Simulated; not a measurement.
Bond compression in BaAlGeH

```
Ba Al Ge H
1.0
     4.38232    0.00000    0.00000
    -2.19116    3.79520    0.00000
     0.00000    0.00000    5.25005
Ba Al Ge H
1 1 1 1
Direct
  0.33333 0.66667 0.09902
  0.00000 0.00000 0.64135
  0.66667 0.33333 0.55274
  0.00000 0.00000 0.97289
```

The cell is Materials Project entry mp-1207108, used as a structure alone.

Its shortest bond, of 1.741 Å between atom 2 (Al) and the nearest image of atom 4 (H), is scaled by moving both atoms along it, with the cell held and the other atoms too. The force apart is half the difference of the two atoms' forces along the bond; it holds the pull and push of their other neighbours too.

Computed with an electronic-structure code; functional PBE, scalar-relativistic. Settings: a Γ-centred 5×5×4 k mesh, Fermi–Dirac smearing of 0.03 eV, no spin polarisation. Methods: LAPW: all electrons, basis error target 1 meV/atom; PAW: frozen-core files, cutoff 420 eV; norm-conserving: pseudopotentials, cutoff 1061 eV; PAW (cutoff 600 eV): frozen-core files, cutoff 600 eV.

Energies are extrapolated to zero smearing and count from the unscaled cell; pressure is positive in compression; gaps take the mesh and a band path. No temperature or zero-point motion is included.

Spin–orbit coupling is left out, which matters for the heavy atoms.

| bond (Å) | force apart (eV/Å) | P LAPW (GPa) | ΔE LAPW (eV/atom) | P PAW − LAPW (GPa) | ΔE PAW − LAPW (meV/atom) | force PAW − LAPW (eV/Å) |
| --- | --- | --- | --- | --- | --- | --- |
| 1.741 | 0.00 | -0.37 | 0.000 | 0.00 | 0.0 | 0.003 |
| 1.654 | 0.62 | 0.11 | 0.006 | 0.00 | 0.1 | 0.005 |
| 1.567 | 1.55 | ? | 0.029 | 0.01 | 0.2 | 0.005 |
| 1.305 | 7.65 | 4.93 | 0.295 | 0.02 | 0.6 | 0.021 |
| 1.218 | 11.57 | 7.27 | ? | 0.07 | 1.5 | 0.077 |

Task: Give the missing entry: row "1.218", column "ΔE LAPW (eV/atom)".

Result: 0.501.

Task: Fill in "P LAPW (GPa)" for the row "1.567".

Result: 0.81.

Task: At the last bond length, how far do norm-conserving and PAW (cutoff 600 eV) lie from LAPW in pressure and in the largest force component?

Result: norm-conserving: -0.04 GPa, 0.037 eV/Å; PAW (cutoff 600 eV): +0.06 GPa, 0.075 eV/Å, on a LAPW pressure of 7.27 GPa.

Run times: 12 timed runs behind this (inputs of 4 atoms) took 4.2 to 96 s of wall time each (median 11 s), on one thread of Intel Xeon Platinum 8259CL (Skylake/Cascade Lake). Launch command: `dft run input.yaml --threads 1 --pin off --max-ram 3072MiB --backend cpu --events-out ev --progress --plain --runs-dir out`. The hosts were shared with other jobs. The program was a development build.
